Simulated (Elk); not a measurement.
**CdS (Hawleyite) under changes of volume**

One of the cells (25.304 Å³/atom); the others are scaled copies at fixed shape and fractional positions:

```
Cd S
1.0
     0.00000    2.93582    2.93582
     2.93582    0.00000    2.93582
     2.93582    2.93582    0.00000
Cd S
1 1
Direct
  0.00000 0.00000 0.00000
  0.75000 0.75000 0.75000
```

- Program: Elk 11.2.3 (patched build)
- Functional: PBE
- Potentials or basis: APW+lo converged
- rgkmax: 10
- k mesh: 8 × 8 × 8
- Occupations: fermi-dirac, width 0.05 eV
- Spin: no spin polarisation

```tsv
volume (Å³/atom)	energy over the lowest point (meV/atom)	gap on the mesh (eV)
23.319	57.90	1.27
23.815	?	?
24.312	21.41	1.19
25.304	3.29	1.10
25.800	0.00	1.06
26.296	0.03	1.02
```

Q: What does the run at 23.815 Å³/atom give?

A: Energy over the lowest point 37.10 meV/atom; gap on the mesh 1.23 eV.

Worked out: A Birch-Murnaghan fit of order 3 (a polynomial in V^(-2/3)) to the other rows has its minimum at 26.04 Å³/atom with B0 = V·E''(V) = 54 GPa and B' = 4.5. It gives 37.13 meV/atom at 23.815 Å³/atom, against the run's 37.10. A straight line through the other rows of the gap, of slope -2.1 eV per unit of ln V (its deformation potential), gives 1.23 eV, against the run's 1.23.

Energies are extrapolated to zero smearing.

Caveats: some core charge leaks from the spheres.

Spin-orbit coupling on Cd is left out.

Timing: 6 timed runs behind this (PBE equation of state; inputs of 2 atoms) took 64 s to 1.9 min of wall time each (median 81 s), on 4 threads of Intel Xeon Platinum 8375C (Ice Lake). Launch command: `OMP_NUM_THREADS=4 elk`. The hosts were shared with other jobs, which can slow a run.
